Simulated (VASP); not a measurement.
Crystal: SiO2.

```
CELL_PARAMETERS angstrom
5.02117 0.00000 0.00000
-2.51059 4.34846 0.00000
0.00000 0.00000 5.51020
ATOMIC_POSITIONS crystal
Si 0.00000 0.47666 0.33333
Si 0.52334 0.52334 0.00000
Si 0.47666 0.00000 0.66667
O 0.15935 0.74464 0.53826
O 0.58529 0.84065 0.87159
O 0.25536 0.41471 0.20493
O 0.41471 0.25536 0.79507
O 0.84065 0.58529 0.12841
O 0.74464 0.15935 0.46174
```

The cell comes from a database or a generator and needn't be the stable form of this composition.

Base run:

- Program: VASP 6.6.1
- Functional: HSE06
- Potentials or basis: VASP PAW PBE potentials, release 64 (Si, O)
- Cutoff: 450 eV
- k mesh: 6 × 6 × 4
- Occupations: gaussian, width 0.02 eV
- Spin: no spin polarisation

Its results: band gap on the k mesh 7.54 eV, indirect (least direct gap 7.88 eV); largest force 0.330 eV/Å.

**Question.** The run is repeated on the same cell with these changes: functional from HSE06 to PBE0. What comes out?

**Answer.** Band gap on the k mesh 8.28 eV, indirect (least direct gap 8.63 eV); largest force 0.334 eV/Å.

Caveats: the PAW data sets were made with another functional, which shifts forces and pressure a little.

Wall-clock times with 9 atoms in the input: HSE06 band structure, 81 min; PBE0 band structure, 93 min. They ran on 4 MPI ranks of Intel Xeon Platinum 8559C (Emerald Rapids). Launch command: `mpirun -np 4 vasp_std > vasp.out`. The times give a sense of scale, and aren't a controlled comparison. The hosts were shared with other jobs.
